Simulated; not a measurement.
## What is wrong with this input? (Al3Cu2)

The input below was meant for crystalline Al3Cu2, with PBEsol, plane waves and PAW.

```yaml
crystal:
  lattice:
    - [4.0919516368, 0.0, 0.0]
    - [-2.0459758184, 3.5437340685, 0.0]
    - [0.0, 0.0, 4.9927787]
  atoms:
    - { symbol: Al, position: [0.0, 0.0, 0.0] }
    - { symbol: Al, position: [0.3333333333, 0.6666666667, 0.34992535] }
    - { symbol: Al, position: [0.6666666667, 0.3333333333, 0.65007465], spin: 2.0 }
    - { symbol: Cu, position: [0.3333333333, 0.6666666667, 0.83951213] }
    - { symbol: Cu, position: [0.6666666667, 0.3333333333, 0.16048787] }
basis:
  ecutwfc: 420
kpoints:
  mp_grid: { grid: [12, 12, 8] }
hamiltonian:
  xc: pbesol
scf:
  occupations: { method: gaussian, width: 0.1 }
output:
  forces: true
  stress: true
  eigenvalues: true
  populations: true
magnetization:
  spin_polarized: false
```

Command:

```bash
dft run input.yaml --threads 1 --pin off --max-ram 2560MiB --backend cpu --events-out ev --progress --plain --runs-dir out
```

The program printed:

```text
Error: inconsistent input (magnetization.spin_polarized): false but per-atom `spin:`, `per_species`, `initial_magnetization`, `magnetic_field`, or `spin_locking` is set
```

Problem. Why did this happen?

Solution. The fault is starting moments without spin polarisation. Moments need two spin channels. The cure is the moments removed, as this run is meant to be without spin (a magnetic crystal would need spin polarisation switched on instead).

Mended input, as a difference:

```diff
 crystal:
   atoms:
-    - { symbol: Al, position: [0.6666666667, 0.3333333333, 0.65007465], spin: 2.0 }
+    - { symbol: Al, position: [0.66666667, 0.33333333, 0.65007465] }
-magnetization:
-  spin_polarized: false
```

With the mended input the run converges and gives a pressure of 0.13 GPa, a largest force of 0.062 eV/Å, no gap.

The mended run took 44 s on 1 thread of AMD EPYC (Zen 3) (shared host), peak memory 0.49 GiB.